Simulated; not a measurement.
# NbB2 (P6/mmm): convergence with k mesh

Aim: find how far k mesh must go before the results for NbB2 settle, at LDA. This setting moves, with any that are tied to it; all else stays.

Program: an electronic-structure code. These are calculated values, not measurements. Logs are shortened: lines on timing, memory, paths and dates and some standing lists are left out, and cuts for length are marked.

## 1. The crystal as given

The structure is hexagonal, space group P6/mmm (No. 191). The conventional cell has a = 3.086 Å, b = 3.086 Å, c = 3.306 Å, α = 90.00°, β = 90.00°, γ = 120.00°. Nb (site symmetry 6/mmm) has 12 B at 2.43 Å as nearest neighbours. B (site symmetry -6m2) is surrounded by 3 B at 1.78 Å.

## 2. With k mesh 3 × 3 × 3

input.yaml

```yaml
crystal:
  lattice:
    - [3.086, 0.0, 0.0]
    - [-1.543, 2.6725543961, 0.0]
    - [0.0, 0.0, 3.306]
  atoms:
    - { symbol: Nb, position: [0.0, 0.0, 0.0] }
    - { symbol: B, position: [0.6666666667, 0.3333333333, 0.5] }
    - { symbol: B, position: [0.3333333333, 0.6666666667, 0.5] }
hamiltonian:
  xc: lda
  pseudopotentials: { kind: paw }
kpoints:
  mp_grid: { grid: [3, 3, 3] }
scf:
  occupations: { method: gaussian, width: 0.05 }
output:
  forces: true
  stress: true
  eigenvalues: true
```

Potentials or basis: built-in PAW.

Launch:

```console
$ dft run input.yaml --threads 2 --pin off --max-ram 5632MiB --backend cpu --events-out ev --progress --plain --runs-dir out
```

What it wrote:

```text
Warning: RAYON_NUM_THREADS=2 ignored (pool sized by the plan → 2); use --threads N
Engine: dft, x86_64-unknown-linux-gnu
Pseudopotentials: kind: paw
Pseudopotential: Nb, paw, valence charge 13, recommended cutoff 420 eV (normal), Nb.paw
Pseudopotential: B, paw, valence charge 3, recommended cutoff 420 eV (normal), B.paw
Functional definition: SPW92
  exchange = slater_x
  correlation = pw_c
Crystal: 3 atoms, lattice volume = 27.266 Å³
Basis set: ecut = 420 eV, 551 PW (Γ)
Bands: 14, of which v1, the nominal top of the filled ones, is band 10 counted from 1 (9 counted from 0)
Symmetry: 24 space group operations
Space group: P6/mmm (ITA 191), of the structure as read, at distance tolerance 3.0e-5 Å
k-points: 6 of 27
Non-local potential: Nb, projectors of the file, l = 0: 3, l = 1: 2, l = 2: 2, l = 3: 1
Non-local potential: B, projectors of the file, l = 0: 2, l = 1: 2, l = 2: 1
PAW form: soft (Blöchl's): semilocal exchange-correlation on the pseudo side does not see the compensation charge
PAW frozen core: Nb, regenerated for the run's functional, and the local potential with it (the file was generated under x = pbe(κ = 0.804, μ = 0.2195149727645171), c = pbe(β = 0.06672455060314922))
PAW frozen core: B, regenerated for the run's functional, and the local potential with it (the file was generated under x = pbe(κ = 0.804, μ = 0.2195149727645171), c = pbe(β = 0.06672455060314922))
PAW one-centre angular grid: Nb, 590 points (default); XC on 64 Gauss nodes
PAW one-centre angular grid: B, 110 points (default); XC on 64 Gauss nodes
Initial density: superposition of atomic densities (neutral atoms: chi_scale 0, normalization atom), corrected by the library's trained network
Initial wavefunctions: pseudopotential atomic-orbital guess
Functional: x = slater, c = lda
SCF iter   1: F=—  HF=-4743.955426 eV  |F-HF|=—  |Δ(HF+E_count)|=         —  Δρ=1.12e-2  dr2=2.63e-2  ethr=1.77e-3  ⟨swp⟩=5.5  Hψ=454  notcnv=0
preconditioner: auto → none  [insulator: Δε(μ)=0.162 eV  Ē_g=9.256 eV  σ=0.050 eV  W_gap=0.90  n_scr=8 (ndim 8)  ℏωp=23.6 eV  f_vac=0.000  D(μ)=5.73/eV (n_scr^D=108)  ε∞_Penn≈7.5]
SCF iter   2: F=—  HF=-4743.946582 eV  |F-HF|=—  |Δ(HF+E_count)|=   8.84e-3  Δρ=4.38e-3  dr2=3.10e-3  ethr=1.39e-4  ⟨swp⟩=2.0  Hψ=148  notcnv=0  defer=2
SCF iter   3: F=—  HF=-4743.945551 eV  |F-HF|=—  |Δ(HF+E_count)|=   1.03e-3  Δρ=7.01e-4  dr2=4.64e-5  ethr=1.63e-5  ⟨swp⟩=2.5  Hψ=122  notcnv=0  defer=2
SCF iter   4: F=—  HF=-4743.945546 eV  |F-HF|=—  |Δ(HF+E_count)|=   4.70e-6  Δρ=1.17e-4  dr2=2.43e-6  ethr=2.44e-7  ⟨swp⟩=2.0  Hψ=117  notcnv=0  defer=2
iter 5 did not close the SCF: its close was put off for the readings that it lacked (scf_convergence_deferred on its scf_iter line)
SCF iter   5: F=-4743.945546 eV  HF=-4743.945546 eV  |F-HF|=1.27e-8  |Δ(HF+E_count)|=   5.83e-7  Δρ=2.36e-5  dr2=4.46e-8  ethr=1.28e-8  ⟨swp⟩=2.3  Hψ=133  notcnv=0  defer=2
SCF iter   6: F=-4743.945546 eV  HF=-4743.945546 eV  |F-HF|=2.20e-9  |Δ(HF+E_count)|=   7.85e-9  Δρ=5.09e-6  dr2=3.86e-9  ethr=2.35e-10  ⟨swp⟩=3.3  Hψ=305  notcnv=0
SCF 1 converged in 6 iterations: F = -4743.945546 eV  dr2 = 3.86e-9
SCF converged after 6 iterations
Free energy (F): -4743.945546 eV
Harris-Foulkes:  -4743.945546 eV  (|F-HF|=2.20e-9)
Internal energy: -4743.937799 eV  (E = F + TS)
E sigma→0 (E₀):  -4743.941672 eV
Entropy (-TS):   -0.007746 eV (-2.582 meV/atom)
Fermi energy:    18.949707 eV
--- Per-component energies (eV) ---
  E_band       = -17.239429
  E_kinetic    = 501.009900
  E_local      = -706.391105  (includes V_loc(G=0)·N_el)
  E_nonlocal   = 146.478864
  E_hartree    = 225.971831
  E_xc         = -241.834407
  E_vxc        = -293.269031  (∫ρ·V_xc dr)
  E_paw        = -3110.284233  (= ΣΔE_a)
  E_vpaw       = -117.010927  (= ΣTr[D̂ρ^β])
  E_aug_tail   = 0.000003  (compensation charges beyond the density's cutoff)
  E_ewald      = -1559.406015
  E_core_change = 0.517363  (= ΣΔE_core)
  E_smearing   = -0.007746  (= −TS)
  E_closure    = 0.000000  (closes the sum)
  Σ components = -4743.945546   (vs F -4743.945546, Δ=0.00e0)
--- Forces (eV/Å), atoms counted from 1 ---
  atom   1  Nb     0.00000000    -0.00000000     0.00000000
  atom   2  B      0.00000000     0.00000000     0.00000000
  atom   3  B     -0.00000000    -0.00000000    -0.00000000
  max |Σ_I F_I| component: 5.55e-17 eV/Å
--- Stress (GPa, compression-positive) ---
       -4.077446       0.000000       0.000000
        0.000000      -4.077446      -0.000000
        0.000000      -0.000000       4.646266
  P = ⅓ Tr σ = -1.1695 GPa (-11.695 kbar)
--- Band table (eV; the first three rows and the last of 6) ---
  k-point 0: bands = ["-37.1442", "-13.4412", "-12.9076", "-12.9076", "4.3274", "14.0985", "14.1870", "14.1870", "15.3586", "19.7147", "19.7147", "21.6632", "21.6632", "22.9184"]
  k-point 1: bands = ["-37.1261", "-13.7232", "-12.8846", "-12.8846", "5.8859", "10.9490", "15.4210", "15.4210", "17.1947", "17.1947", "18.0911", "18.8728", "18.8728", "22.8373"]
  k-point 2: bands = ["-37.0725", "-13.5056", "-13.3394", "-13.0453", "6.3644", "10.7778", "13.5820", "14.3990", "14.4096", "18.9911", "19.9053", "20.5056", "20.8250", "24.7550"]
  k-point 5: bands = ["-37.0194", "-13.5284", "-13.4179", "-13.4179", "8.6757", "8.6757", "11.7132", "14.2068", "14.2068", "20.3583", "21.6992", "21.6992", "24.3328", "24.3328"]
```

It took 1.3 s on 2 threads of Intel Xeon at 2.50GHz (Skylake/Cascade Lake), shared host; peak memory 0.28 GiB.

What came out:

```yaml
Free_energy: -4743.9455 eV
Pressure: -1.2 GPa
Band_gap_on_the_k_mesh: none (metal or under the smearing width)
```

## 3. With k mesh 4 × 4 × 3

input.yaml, as its differences from that of step 2:

```diff
@@ -13,3 +13,3 @@
 kpoints:
-  mp_grid: { grid: [3, 3, 3] }
+  mp_grid: { grid: [4, 4, 3] }
 scf:
```

Potentials or basis: built-in PAW.

Launch:

```console
$ dft run input.yaml --threads 2 --pin off --max-ram 5632MiB --backend cpu --events-out ev --progress --plain --runs-dir out
```

Run time: 1.3 s. Hardware: 2 threads of Intel Xeon at 2.50GHz (Skylake/Cascade Lake), shared host; peak memory 0.28 GiB.

What came out:

```
Free energy            : -4744.2800 eV
Pressure               : -3.5 GPa
Band gap on the k mesh : none (metal or under the smearing width)
```

## 4. With k mesh 5 × 5 × 4

input.yaml, as its differences from that of step 3:

```diff
@@ -13,3 +13,3 @@
 kpoints:
-  mp_grid: { grid: [4, 4, 3] }
+  mp_grid: { grid: [5, 5, 4] }
 scf:
```

Launch:

```console
$ dft run input.yaml --threads 2 --pin off --max-ram 5632MiB --backend cpu --events-out ev --progress --plain --runs-dir out
```

Wall time 1.7 s (2 threads of Intel Xeon at 2.50GHz (Skylake/Cascade Lake), shared host); peak memory 0.28 GiB.

What came out:

```
Free energy            : -4744.5195 eV
Pressure               : -5.3 GPa
Band gap on the k mesh : none (metal or under the smearing width)
```

## 5. With k mesh 6 × 6 × 5

input.yaml, as its differences from that of step 4:

```diff
@@ -13,3 +13,3 @@
 kpoints:
-  mp_grid: { grid: [5, 5, 4] }
+  mp_grid: { grid: [6, 6, 5] }
 scf:
```

Launch:

```console
$ dft run input.yaml --threads 2 --pin off --max-ram 5632MiB --backend cpu --events-out ev --progress --plain --runs-dir out
```

Run time: 1.6 s. Hardware: 2 threads of Intel Xeon at 2.50GHz (Skylake/Cascade Lake), shared host; peak memory 0.29 GiB.

What came out:

```
Free energy            : -4744.4336 eV
Pressure               : -4.6 GPa
Band gap on the k mesh : none (metal or under the smearing width)
```

## 6. With k mesh 7 × 7 × 6

input.yaml, as its differences from that of step 5:

```diff
@@ -13,3 +13,3 @@
 kpoints:
-  mp_grid: { grid: [6, 6, 5] }
+  mp_grid: { grid: [7, 7, 6] }
 scf:
```

Potentials or basis: built-in PAW.

Launch:

```console
$ dft run input.yaml --threads 2 --pin off --max-ram 5632MiB --backend cpu --events-out ev --progress --plain --runs-dir out
```

Run time: 2.3 s. Hardware: 2 threads of Intel Xeon at 2.50GHz (Skylake/Cascade Lake), shared host; peak memory 0.29 GiB.

The run converged. Its results:

* Free energy: -4744.4714 eV
* Pressure: -4.9 GPa
* Band gap on the k mesh: none (metal or under the smearing width)

## 7. With k mesh 9 × 9 × 7

input.yaml, as its differences from that of step 6:

```diff
@@ -13,3 +13,3 @@
 kpoints:
-  mp_grid: { grid: [7, 7, 6] }
+  mp_grid: { grid: [9, 9, 7] }
 scf:
```

Launch:

```console
$ dft run input.yaml --threads 2 --pin off --max-ram 5632MiB --backend cpu --events-out ev --progress --plain --runs-dir out
```

It took 2.8 s on 2 threads of Intel Xeon at 2.50GHz (Skylake/Cascade Lake), shared host; peak memory 0.3 GiB.

It converged, with:

- Free energy: -4744.4877 eV
- Pressure: -5.0 GPa
- Band gap on the k mesh: none (metal or under the smearing width)

## 8. With k mesh 11 × 11 × 9

input.yaml, as its differences from that of step 7:

```diff
@@ -13,3 +13,3 @@
 kpoints:
-  mp_grid: { grid: [9, 9, 7] }
+  mp_grid: { grid: [11, 11, 9] }
 scf:
```

Launch:

```console
$ dft run input.yaml --threads 2 --pin off --max-ram 5632MiB --backend cpu --events-out ev --progress --plain --runs-dir out
```

Wall time 3.9 s (2 threads of Intel Xeon at 2.50GHz (Skylake/Cascade Lake), shared host); peak memory 0.33 GiB.

The run converged. Its results:

```yaml
Free_energy: -4744.4988 eV
Pressure: -5.1 GPa
Band_gap_on_the_k_mesh: none (metal or under the smearing width)
```

## 9. With k mesh 14 × 14 × 11

input.yaml, as its differences from that of step 8:

```diff
@@ -13,3 +13,3 @@
 kpoints:
-  mp_grid: { grid: [11, 11, 9] }
+  mp_grid: { grid: [14, 14, 11] }
 scf:
```

Potentials or basis: built-in PAW.

Launch:

```console
$ dft run input.yaml --threads 2 --pin off --max-ram 5632MiB --backend cpu --events-out ev --progress --plain --runs-dir out
```

Wall time 4.8 s (2 threads of Intel Xeon at 2.50GHz (Skylake/Cascade Lake), shared host); peak memory 0.35 GiB.

Results (log left out):

* Free energy: -4744.4913 eV
* Pressure: -5.0 GPa
* Band gap on the k mesh: none (metal or under the smearing width)

## 10. With k mesh 16 × 16 × 13

input.yaml, as its differences from that of step 9:

```diff
@@ -13,3 +13,3 @@
 kpoints:
-  mp_grid: { grid: [14, 14, 11] }
+  mp_grid: { grid: [16, 16, 13] }
 scf:
```

Launch:

```console
$ dft run input.yaml --threads 2 --pin off --max-ram 5632MiB --backend cpu --events-out ev --progress --plain --runs-dir out
```

Run time: 7.2 s. Hardware: 2 threads of Intel Xeon at 2.50GHz (Skylake/Cascade Lake), shared host; peak memory 0.37 GiB.

Results (log left out):

| Property | Result |
| --- | --- |
| Free energy | -4744.4841 eV |
| Pressure | -5.0 GPa |
| Band gap on the k mesh | none (metal or under the smearing width) |

## 11. Result

| k mesh | energy less the tightest run, at zero smearing (meV/atom) | pressure (GPa) | SCF cycles | CPU time (s) | peak memory (GiB) |
| --- | --- | --- | --- | --- | --- |
| 3 × 3 × 3 | 180.49 | -1.17 | 6 | 1.2 | 0.28 |
| 4 × 4 × 3 | 69.69 | -3.45 | 6 | 1.2 | 0.28 |
| 5 × 5 × 4 | -11.50 | -5.34 | 6 | 1.5 | 0.28 |
| 6 × 6 × 5 | 17.23 | -4.62 | 6 | 1.6 | 0.29 |
| 7 × 7 × 6 | 4.28 | -4.90 | 6 | 2 | 0.29 |
| 9 × 9 × 7 | -1.22 | -5.04 | 6 | 2.6 | 0.3 |
| 11 × 11 × 9 | -4.92 | -5.12 | 6 | 3.8 | 0.33 |
| 14 × 14 × 11 | -2.55 | -5.05 | 6 | 6 | 0.35 |
| 16 × 16 × 13 | 0.00 | -5.01 | 6 | 8.6 | 0.37 |

Against the tightest run, the pressure stays within 0.1 GPa from 14 × 14 × 11 on. Not settled before the last step: the energy (to 1 meV/atom). Meshes of other sizes hit other points, so gaps and Fermi surfaces needn't settle smoothly. The tightest run that finished is the yardstick and may itself not be fully converged.

Caveats: the PAW data sets come from PBE, with cores solved anew for the run's functional, which leaves a small shift of forces and pressure.
